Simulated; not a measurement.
# ZrPt: what symmetry allows forces and stress to be

```
CELL_PARAMETERS angstrom
3.31000 0.00000 0.00000
0.00000 3.31000 0.00000
0.00000 0.00000 3.31000
ATOMIC_POSITIONS crystal
Zr 0.50000 0.50000 0.50000
Pt 0.00000 0.00000 0.02719
```

Theory: DFT PBEsol, scalar-relativistic, plane waves, PAW.

Plane waves to 420 eV, a k mesh through Γ of 12×12×12 on the computed 2-atom cell and Gaussian smearing (0.10 eV); no spin polarisation.

This distorted cell has space group P4mm, with 8 operations.

Problem. Without a calculation: in which directions can each atom feel a force?

Solution. A force must be left unchanged by every operation that keeps its atom in place, so it lies in the space that those operations leave fixed. Atoms that the group maps onto each other feel forces of one size.
| atom | site symmetry | operations at the site | equivalent to atom | allowed force (Cartesian) |
| --- | --- | --- | --- | --- |
| Zr1 | 4mm | 8 | 1 | along (0.00, 0.00, 1.00) |
| Pt2 | 4mm | 8 | 2 | along (0.00, 0.00, 1.00) |

That leaves 2 independent force components of 6, tied by 1 condition that the forces sum to zero, so 1 remains. A relaxation in this cell that keeps the symmetry moves the atoms in these directions alone.

Problem. And the stress tensor?

Solution. It must be invariant under the point group, which leaves 2 independent components: yz, xz, xy vanish; xx = yy.

Problem. Do the computed values obey this?

Solution. Yes. Forces (eV/Å):
```
Zr1  0.000  0.000  0.336
Pt2  0.000  0.000 -0.336
```

Stress (GPa, compression positive, xx yy zz yz xz xy): 1.17 1.17 0.98 0.00 0.00 0.00. The program imposes the same operations on density, forces and stress, so this confirms the analysis and is no independent test of the calculation.

Spin–orbit coupling is left out, which can shift energies with elements as heavy as these.

Cost: the PBEsol single point behind this (2 atoms in its input) took 11 s of wall time on one thread (processor not recorded). The program was a development build.
